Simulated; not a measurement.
# NiO2 (R-3m): notebook

One crystal, NiO2, is run at these levels: LDA, PBE, PBEsol, PBE0, r2SCAN; tasks: band structure, single point, equation of state, phonons.

Program: an electronic-structure code. These are calculated values, not measurements. Logs are shortened: lines on timing, memory, paths and dates and some standing lists are left out, and cuts for length are marked.

**1. Starting point**

Symmetry: R-3m, No. 166, trigonal system. Conventional cell: a = 2.804 Å, b = 2.804 Å, c = 20.923 Å, α = 90.00°, β = 90.00°, γ = 120.00°. Ni (site symmetry -3m) has 6 O at 1.88 Å as nearest neighbours. O (site symmetry 3m) is surrounded by 3 Ni at 1.88 Å.

The cell comes from a database or a generator and needn't be the stable form of this composition.

**2. Band structure, LDA, collinear spin, ferromagnetic start**

Input file input.yaml:

```yaml
crystal:
  lattice:
    - [1.4021288975, 0.8095194964, 6.9742947559]
    - [-1.4021288975, 0.8095194964, 6.9742947559]
    - [0.0, -1.6190389928, 6.9742947559]
  atoms:
    - { symbol: Ni, position: [0.0, 0.0, 0.0], spin: 1.0 }
    - { symbol: O, position: [0.378789, 0.378789, 0.378789] }
    - { symbol: O, position: [0.621211, 0.621211, 0.621211] }
hamiltonian:
  xc: lda
  pseudopotentials: { kind: paw }
magnetization:
  spin_polarized: true
kpoints:
  mp_grid: { grid: [11, 11, 11] }
  band_path:
    path:
      - [[0.0, 0.0, 0.0], [0.5, 0.0, 0.0], [0.5, 0.175648454, -0.175648454]]
      - [[0.824351546, 0.5, 0.175648454], [0.5, 0.5, 0.5], [0.0, 0.0, 0.0], [0.337824227, 0.0, -0.337824227]]
      - [[0.662175773, 0.337824227, 0.0], [0.5, 0.5, 0.0], [0.662175773, 0.662175773, 0.175648454], [0.5, 0.5, 0.5]]
      - [[0.5, 0.0, 0.0], [0.824351546, 0.337824227, 0.337824227]]
    npoints: 14
scf:
  occupations: { method: fermi_dirac, width: 0.05 }
  n_extra_bands: 7
output:
  forces: true
  stress: true
  eigenvalues: true
  fatbands: true
```

Potentials or basis: built-in PAW.

Run with:

```
$ dft run input.yaml --threads 2 --pin off --max-ram 5632MiB --backend cpu --events-out ev --progress --plain --runs-dir out
```

Output:

```text
Warning: RAYON_NUM_THREADS=2 ignored (pool sized by the plan → 2); use --threads N
basis.fft_grid_basis auto: the FFT boxes are laid along the combinations [[1, 0, -1], [0, 1, -1], [0, 0, 1]] of the cell's own vectors, 2.804, 2.804 and 7.160 Å long. The dense box has 20×20×48 points. Along the cell's own vectors, as sized, it would have 48×48×48, 5.76 times as many. Of the 12 symmetry operations that the crystal satisfies within crystal.symmetry.tolerance (time reversal apart; of a slab, those that keep its plane) the dense box along the cell's own vectors carries 12, and the one as laid loses 8 of those. basis.fft_grid_basis: typed keeps the cell's own vectors: state it where this run's energies or levels are differenced outside the engine with another run's, or held beside a run that keeps those vectors.
scf.n_extra_bands = 7 over 15 filled bands (N_el = 30.0): the run solves 22 bands
Engine: dft, x86_64-unknown-linux-gnu
Pseudopotentials: kind: paw
Pseudopotential: Ni, paw, valence charge 18, recommended cutoff 420 eV (normal), Ni.paw
Pseudopotential: O, paw, valence charge 6, recommended cutoff 420 eV (normal), O.paw
Functional definition: SPW92
  exchange = slater_x
  correlation = pw_c
Crystal: 3 atoms, lattice volume = 47.497 Å³
Basis set: ecut = 420 eV, 941 PW (Γ), FFT grids on a1−a3, a2−a3, a3
Bands: 22, of which v1, the nominal top of the filled ones, is band 15 counted from 1 (14 counted from 0)
Symmetry: 12 space group operations
Space group: R-3m (ITA 166), of the structure as read, at distance tolerance 3.6e-5 Å
Magnetic group: BNS 166.97 (UNI 1327), of the structure as read, at distance tolerance 3.6e-5 Å
k-points: 146 of 1331
Non-local potential: Ni, projectors of the file, l = 0: 3, l = 1: 2, l = 2: 3, l = 3: 1
Non-local potential: O, projectors of the file, l = 0: 2, l = 1: 2, l = 2: 1
PAW form: soft (Blöchl's): semilocal exchange-correlation on the pseudo side does not see the compensation charge
PAW frozen core: Ni, regenerated for the run's functional, and the local potential with it (the file was generated under x = pbe(κ = 0.804, μ = 0.2195149727645171), c = pbe(β = 0.06672455060314922))
PAW frozen core: O, regenerated for the run's functional, and the local potential with it (the file was generated under x = pbe(κ = 0.804, μ = 0.2195149727645171), c = pbe(β = 0.06672455060314922))
PAW one-centre angular grid: Ni, 590 points (default); XC on 64 Gauss nodes
PAW one-centre angular grid: O, 110 points (default); XC on 64 Gauss nodes
Initial density: superposition of atomic densities (chi_scale 0.1, normalization cell, long waves kept (reshape's long-wave potential 0.55 eV rms))
Starting moments: Σ|m| = 1 μB on 1 of 3 sites
Initial wavefunctions: pseudopotential atomic-orbital guess
Functional: x = slater, c = lda
SCF iter   1: F=—  HF=-6880.199293 eV  |F-HF|=—  |Δ(HF+E_count)|=         —  Δρ=1.32e-1 (↑4.35e-2 ↓1.32e-1)  dr2=8.58e0  dr2_m=1.86e0  M=0.000 μB ∫|m|=0.085 μB  β_m=0.30  ethr=3.10e-3  ⟨swp⟩=6.3  Hψ=31725  notcnv=0  defer=14
Mixer restart at iter 1: flushing history
preconditioner: auto → none  [insulator: Δε(μ)=1.272 eV  Ē_g=15.858 eV  σ=0.050 eV  W_gap=1.00  n_scr=4 (ndim 8)  ℏωp=25.3 eV  f_vac=0.405  D(μ)=0.00/eV (n_scr^D=0)  ε∞_Penn≈3.5]
SCF iter   2: F=—  HF=-6881.985066 eV  |F-HF|=—  |Δ(HF+E_count)|=    1.79e0  Δρ=1.04e-1 (↑1.04e-1 ↓4.06e-2)  dr2=3.67e0  dr2_m=9.58e-1  M=0.000 μB ∫|m|=0.061 μB  β_m=0.27  ethr=3.10e-3  ⟨swp⟩=3.9  Hψ=17647  notcnv=0  defer=417
SCF iter   3: F=—  HF=-6880.597708 eV  |F-HF|=—  |Δ(HF+E_count)|=    1.39e0  Δρ=5.25e-2 (↑3.64e-2 ↓5.25e-2)  dr2=4.63e-1  dr2_m=6.50e-1  M=0.000 μB ∫|m|=0.058 μB  β_m=0.35  ethr=3.10e-3  ⟨swp⟩=3.4  Hψ=14829  notcnv=0  defer=327
SCF iter   4: F=—  HF=-6880.821615 eV  |F-HF|=—  |Δ(HF+E_count)|=   2.24e-1  Δρ=1.83e-2 (↑1.31e-2 ↓1.83e-2)  dr2=4.70e-2  dr2_m=8.99e-2  M=0.000 μB ∫|m|=0.028 μB  β_m=0.43  ethr=1.54e-3  ⟨swp⟩=2.1  Hψ=10383  notcnv=0  defer=364
SCF iter   5: F=—  HF=-6880.887592 eV  |F-HF|=—  |Δ(HF+E_count)|=   6.60e-2  Δρ=2.95e-3 (↑1.87e-3 ↓2.95e-3)  dr2=1.23e-3  dr2_m=2.31e-3  M=0.000 μB ∫|m|=0.010 μB  β_m=0.71  ethr=1.57e-4  ⟨swp⟩=2.6  Hψ=11609  notcnv=0  defer=381
SCF iter   6: F=—  HF=-6880.892898 eV  |F-HF|=—  |Δ(HF+E_count)|=   5.31e-3  Δρ=9.61e-4 (↑5.22e-4 ↓9.61e-4)  dr2=8.06e-4  dr2_m=2.18e-5  M=-0.000 μB ∫|m|=0.002 μB  β_m=0.76  ethr=4.10e-6  ⟨swp⟩=2.3  Hψ=11987  notcnv=0  defer=379
SCF iter   7: F=—  HF=-6880.892927 eV  |F-HF|=—  |Δ(HF+E_count)|=   2.98e-5  Δρ=3.60e-4 (↑2.71e-4 ↓3.60e-4)  dr2=1.24e-4  dr2_m=1.47e-6  M=-0.000 μB ∫|m|=0.001 μB  β_m=0.81  ethr=2.69e-6  ⟨swp⟩=1.0  Hψ=6441  notcnv=0  defer=378
SCF iter   8: F=—  HF=-6880.892911 eV  |F-HF|=—  |Δ(HF+E_count)|=   1.67e-5  Δρ=8.14e-5 (↑8.14e-5 ↓7.32e-5)  dr2=6.11e-6  dr2_m=1.10e-7  M=-0.000 μB ∫|m|=0.000 μB  β_m=0.67  ethr=4.14e-7  ⟨swp⟩=2.5  Hψ=9442  notcnv=0  defer=378
SCF iter   9: F=—  HF=-6880.892909 eV  |F-HF|=—  |Δ(HF+E_count)|=   2.13e-6  Δρ=2.66e-5 (↑2.66e-5 ↓1.58e-5)  dr2=6.75e-7  dr2_m=3.12e-8  M=-0.000 μB ∫|m|=0.000 μB  β_m=0.79  ethr=2.04e-8  ⟨swp⟩=2.0  Hψ=9005  notcnv=0  defer=378
SCF iter  10: F=—  HF=-6880.892909 eV  |F-HF|=—  |Δ(HF+E_count)|=   1.04e-7  Δρ=9.49e-6 (↑9.49e-6 ↓4.48e-6)  dr2=5.86e-8  dr2_m=4.51e-9  M=-0.000 μB ∫|m|=0.000 μB  β_m=0.75  ethr=2.25e-9  ⟨swp⟩=2.5  Hψ=8667  notcnv=0  defer=378
SCF iter  11: F=—  HF=-6880.892909 eV  |F-HF|=—  |Δ(HF+E_count)|=   5.56e-9  Δρ=5.29e-6 (↑4.00e-6 ↓5.29e-6)  dr2=2.63e-8  dr2_m=2.92e-10  M=-0.000 μB ∫|m|=0.000 μB  β_m=0.61  ethr=1.95e-10  ⟨swp⟩=2.1  Hψ=10559  notcnv=0  defer=378
SCF iter  12: F=—  HF=-6880.892909 eV  |F-HF|=—  |Δ(HF+E_count)|=   4.72e-9  Δρ=1.42e-6 (↑9.23e-7 ↓1.42e-6)  dr2=1.51e-9  dr2_m=4.59e-11  M=-0.000 μB ∫|m|=0.000 μB  β_m=0.80  ethr=8.78e-11  ⟨swp⟩=9.7  Hψ=29594  notcnv=0
SCF iter  13: F=-6880.892909 eV  HF=-6880.892909 eV  |F-HF|=2.33e-10  |Δ(HF+E_count)|=  2.16e-10  Δρ=4.71e-7 (↑3.70e-7 ↓4.71e-7)  dr2=2.22e-10  dr2_m=1.91e-12  M=-0.000 μB ∫|m|=0.000 μB  ethr=5.04e-12  ⟨swp⟩=2.7  Hψ=12835  notcnv=0
SCF 1 converged in 13 iterations: F = -6880.892909 eV  dr2 = 2.22e-10
WARN: the starting moments were not kept: the SCF closed with an absolute magnetisation of 1.3e-6 μB, where they sum to 1 μB in size (1 site). That is at most 0.1 of that sum. Measured as dr2_m measures the in/out step, that magnetisation stands 1.0e-12 eV from none, at or under the dr2_threshold of 1.0e-7 eV: it is no larger than a step whose dr2_m would equal this threshold. The system may hold no moment; this SCF shows only that its start led to no more than that. To try another start: raise the starting moments (crystal.atoms[].spin, magnetization.per_species, magnetization.initial_magnetization, or on a non-collinear deck that types none of these the spinor_matrix: blocks that start its atoms; where the total moment is fixed, keep their sum and leave initial_magnetization as it is; typed ones take the place of any that the run laid by itself, positive ones on a crystal's lanthanoids without a Hubbard term where scf.initial_density.shell_occupations: [] is typed) or, if the notice of its spin-set hold's release reads "site moments contracting" or "site moments show no strong build", lengthen the hold (scf.mixing.spin_hold: { on: { confirm: 4 } }). Each may lead to a state that holds a moment. A second SCF, from the converged charge density, with the starting moments and any scf.initial_density.shell_occupations laid on it anew, would have followed, and was not run: the deck does not ask for one (magnetization.retry_lost_moments is false, the default). To let it run, set magnetization.retry_lost_moments: true and run the deck again, where that key's refused combinations let it; where memory then withholds it, that run's warning says so.
NSCF: frozen V_eff on 130 k-points
SCF converged after 13 iterations
Magnetization: -0.0000 μB (15.0000 up, 15.0000 down)
Absolute magnetization: 0.0000 μB (∫|ρ↑−ρ↓|, with the PAW one-centre terms)
Spin contamination: 0.0000 ħ² per cell (⟨S²⟩ above its minimum at these occupations)
Per-site moments (μB) at R_I (Å): [(4.5737888953484977e-7, 0.7745569663953489), (-3.2275941482727676e-7, 0.7745569663953489), (-3.227594147803911e-7, 0.7745569663953493)]
Free energy (F): -6880.892909 eV
Harris-Foulkes:  -6880.892909 eV  (|F-HF|=2.33e-10)
Internal energy: -6880.892907 eV  (E = F + TS)
E sigma→0 (E₀):  -6880.892908 eV
Entropy (-TS):   -0.000001 eV (-0.000 meV/atom)
Fermi energy:    2.229894 eV
--- Per-component energies (eV) ---
  E_band       = -663.692976
  E_kinetic    = 620.984987
  E_local      = -9971.109308  (includes V_loc(G=0)·N_el)
  E_nonlocal   = 728.705346
  E_hartree    = 4414.384050
  E_xc         = -227.539814
  E_vxc        = -293.264034  (∫ρ·V_xc dr)
  E_paw        = -1845.282784  (= ΣΔE_a)
  E_vpaw       = -577.781836  (= ΣTr[D̂ρ^β])
  E_aug_tail   = 0.004772  (compensation charges beyond the density's cutoff)
  E_ewald      = -601.668119
  E_core_change = 0.627963  (= ΣΔE_core)
  E_smearing   = -0.000001  (= −TS)
  E_closure    = 0.000000  (closes the sum)
  Σ components = -6880.892909   (vs F -6880.892909, Δ=0.00e0)
--- Forces (eV/Å), atoms counted from 1 ---
  atom   1  Ni    -0.00000000     0.00000000     0.00000000
  atom   2  O      0.00000000    -0.00000000    -0.97533797
  atom   3  O      0.00000000     0.00000000     0.97533797
  max |Σ_I F_I| component: 1.11e-16 eV/Å
--- Stress (GPa, compression-positive) ---
       -8.741424       0.000000       0.000000
        0.000000      -8.741424      -0.000000
        0.000000      -0.000000      -6.293145
  P = ⅓ Tr σ = -7.9253 GPa (-79.253 kbar)
--- Band table (eV; the first three rows and the last of 292) ---
  k-point 0 ↑: bands = ["-101.5941", "-62.4555", "-62.4555", "-62.1880", "-17.5279", "-15.1752", "-3.7398", "-3.7398", "-3.6590", "-0.3119", "-0.3119", "0.3492", "0.6647", "0.6647", "1.5282", "3.9315", "3.9315", "8.5826", "11.8101", "12.0911", "15.1126", "21.1295"]
  k-point 1 ↑: bands = ["-101.5937", "-62.4595", "-62.4565", "-62.1874", "-17.4177", "-15.1778", "-3.8074", "-3.6740", "-3.5455", "-0.6827", "-0.5474", "0.4779", "0.5859", "0.8367", "1.5975", "3.6567", "3.8670", "8.8757", "12.0555", "12.3990", "15.3765", "20.3665"]
  k-point 2 ↑: bands = ["-101.5927", "-62.4704", "-62.4591", "-62.1859", "-17.1068", "-15.1901", "-3.9316", "-3.4979", "-3.2388", "-1.6024", "-0.9376", "0.3677", "0.9072", "1.0121", "1.5715", "3.0742", "3.7453", "9.6349", "12.6536", "13.1887", "16.1272", "18.7668"]
  k-point 145 ↓: bands = ["-101.5937", "-62.4595", "-62.4565", "-62.1875", "-17.4175", "-15.1785", "-3.8085", "-3.6739", "-3.5330", "-0.6828", "-0.5474", "0.4542", "0.5633", "0.8365", "1.6150", "3.6545", "3.8670", "9.5992", "10.3531", "13.2672", "15.6620", "20.3813"]
```

Run time: 26 s. Hardware: 2 threads of Intel Xeon at 2.70GHz, shared host; peak memory 0.51 GiB.

Results:

- Free energy: -6880.8929 eV
- Pressure: -7.9 GPa
- Largest force: 0.975 eV/Å
- Band gap on the k mesh: 1.19 eV, indirect (least direct gap 1.46 eV)
- Band gap along the path: 1.19 eV, indirect (least direct gap 1.39 eV)
- Net moment: 0.00 μB per cell
- Absolute moment: 0.00 μB per cell

Forces on the atoms (eV/Å):
```
Ni   0.000  0.000  0.000
O    0.000  0.000 -0.975
O    0.000  0.000  0.975
```

Levels at the corners of the path, in eV from the valence-band top:
Spin up:
| point | band 13 | band 14 | band 15 | band 16 | band 17 | band 18 |
| --- | --- | --- | --- | --- | --- | --- |
| Γ | -0.96 | -0.96 | -0.10 | 2.30 | 2.30 | 6.95 |
| L | -1.54 | -1.49 | -0.88 | 1.68 | 2.19 | 11.95 |
| B1 | -1.60 | -0.63 | -0.56 | 1.54 | 1.55 | 13.94 |
| B | -1.60 | -0.63 | -0.56 | 1.54 | 1.55 | 13.94 |
| Z | -0.96 | -0.96 | -0.08 | 2.30 | 2.30 | 7.79 |
| Γ | -0.96 | -0.96 | -0.10 | 2.30 | 2.30 | 6.95 |
| X | -1.60 | -0.61 | -0.58 | 1.54 | 1.55 | 14.04 |
| Q | -1.60 | -0.61 | -0.58 | 1.54 | 1.55 | 14.04 |
| F | -1.54 | -1.49 | -0.88 | 1.67 | 2.19 | 12.17 |
| P1 | -1.53 | -1.48 | -0.87 | 1.67 | 2.19 | 11.96 |
| Z | -0.96 | -0.96 | -0.08 | 2.30 | 2.30 | 7.79 |
| L | -1.54 | -1.49 | -0.88 | 1.68 | 2.19 | 11.95 |
| P | -1.53 | -1.48 | -0.87 | 1.67 | 2.19 | 11.96 |
Spin down:
```tsv
point	band 13	band 14	band 15	band 16	band 17	band 18
Γ	-0.96	-0.96	-0.10	2.30	2.30	6.95
L	-1.54	-1.49	-0.88	1.68	2.19	11.95
B1	-1.60	-0.63	-0.56	1.54	1.55	13.94
B	-1.60	-0.63	-0.56	1.54	1.55	13.94
Z	-0.96	-0.96	-0.08	2.30	2.30	7.79
Γ	-0.96	-0.96	-0.10	2.30	2.30	6.95
X	-1.60	-0.61	-0.58	1.54	1.55	14.04
Q	-1.60	-0.61	-0.58	1.54	1.55	14.04
F	-1.54	-1.49	-0.88	1.67	2.19	12.17
P1	-1.53	-1.48	-0.87	1.67	2.19	11.96
Z	-0.96	-0.96	-0.08	2.30	2.30	7.79
L	-1.54	-1.49	-0.88	1.68	2.19	11.95
P	-1.53	-1.48	-0.87	1.67	2.19	11.96
```

Caveat: the pressure holds a Pulay correction of +0.8 GPa for the finite cutoff; the PAW data sets come from PBE, with cores solved anew for the run's functional, which leaves a small shift of forces and pressure; the starting moments weren't kept.

**3. Band structure, PBE, collinear spin, ferromagnetic start**

input.yaml, as its differences from that of step 2:

```diff
@@ -10,3 +10,3 @@
 hamiltonian:
-  xc: lda
+  xc: pbe
   pseudopotentials: { kind: paw }
@@ -30,2 +30,6 @@
   eigenvalues: true
-  fatbands: true
+  fatbands: false
+  write_density: true
+  write_potential: true
+  elf: true
+  volumetric_format: npy
```

Potentials or basis: built-in PAW.

Run with:

```
$ dft run input.yaml --threads 2 --pin off --max-ram 5632MiB --backend cpu --events-out ev --progress --plain --runs-dir out
```

It took 27 s on 2 threads of Intel Xeon at 2.70GHz, shared host; peak memory 0.53 GiB.

Results (log left out):

```
Free energy             : -6971.7596 eV
Pressure                : 0.9 GPa
Largest force           : 0.029 eV/Å
Band gap on the k mesh  : 1.32 eV, indirect (least direct gap 1.58 eV)
Band gap along the path : 1.32 eV, indirect (least direct gap 1.52 eV)
Net moment              : 0.00 μB per cell
Absolute moment         : 0.00 μB per cell
```

Forces in eV/Å, atoms in the order of the input:
```
Ni   0.000  0.000  0.000
O    0.000  0.000 -0.029
O    0.000  0.000  0.029
```

Stress tensor (GPa, compression positive):
```
 1.39  0.00  0.00
 0.00  1.39  0.00
 0.00  0.00 -0.21
```

Levels at the corners of the path, in eV from the valence-band top:
Spin up:
```tsv
point	band 12	band 13	band 14	band 15	band 16	band 17	band 18	band 19
Γ	-1.18	-0.88	-0.88	-0.11	2.41	2.41	6.90	10.41
L	-1.65	-1.55	-1.47	-0.88	1.78	2.31	12.10	12.60
B1	-2.61	-1.61	-0.64	-0.57	1.67	1.68	14.06	14.44
B	-2.61	-1.61	-0.64	-0.57	1.67	1.68	14.06	14.44
Z	-1.24	-0.88	-0.88	-0.09	2.41	2.41	7.66	8.52
Γ	-1.18	-0.88	-0.88	-0.11	2.41	2.41	6.90	10.41
X	-2.62	-1.61	-0.62	-0.59	1.67	1.68	14.18	14.39
Q	-2.62	-1.61	-0.62	-0.59	1.67	1.68	14.18	14.39
F	-1.65	-1.55	-1.47	-0.88	1.77	2.31	12.34	12.83
P1	-1.66	-1.55	-1.45	-0.87	1.77	2.31	12.09	13.01
Z	-1.24	-0.88	-0.88	-0.09	2.41	2.41	7.66	8.52
L	-1.65	-1.55	-1.47	-0.88	1.78	2.31	12.10	12.60
P	-1.66	-1.55	-1.45	-0.87	1.77	2.31	12.09	13.01
```
Spin down:
```csv
point,band 13,band 14,band 15,band 16,band 17,band 18
Γ,-0.88,-0.88,-0.11,2.41,2.41,6.90
L,-1.55,-1.47,-0.88,1.78,2.31,12.10
B1,-1.61,-0.64,-0.57,1.67,1.68,14.06
B,-1.61,-0.64,-0.57,1.67,1.68,14.06
Z,-0.88,-0.88,-0.09,2.41,2.41,7.66
Γ,-0.88,-0.88,-0.11,2.41,2.41,6.90
X,-1.61,-0.62,-0.59,1.67,1.68,14.18
Q,-1.61,-0.62,-0.59,1.67,1.68,14.18
F,-1.55,-1.47,-0.88,1.77,2.31,12.34
P1,-1.55,-1.45,-0.87,1.77,2.31,12.09
Z,-0.88,-0.88,-0.09,2.41,2.41,7.66
L,-1.55,-1.47,-0.88,1.78,2.31,12.10
P,-1.55,-1.45,-0.87,1.77,2.31,12.09
```

Caveat: the pressure holds a Pulay correction of +0.6 GPa for the finite cutoff; the starting moments weren't kept. Expect the measured gap to be larger: semilocal functionals such as PBE lack the derivative discontinuity.

(Continued in part 2 of 3.)
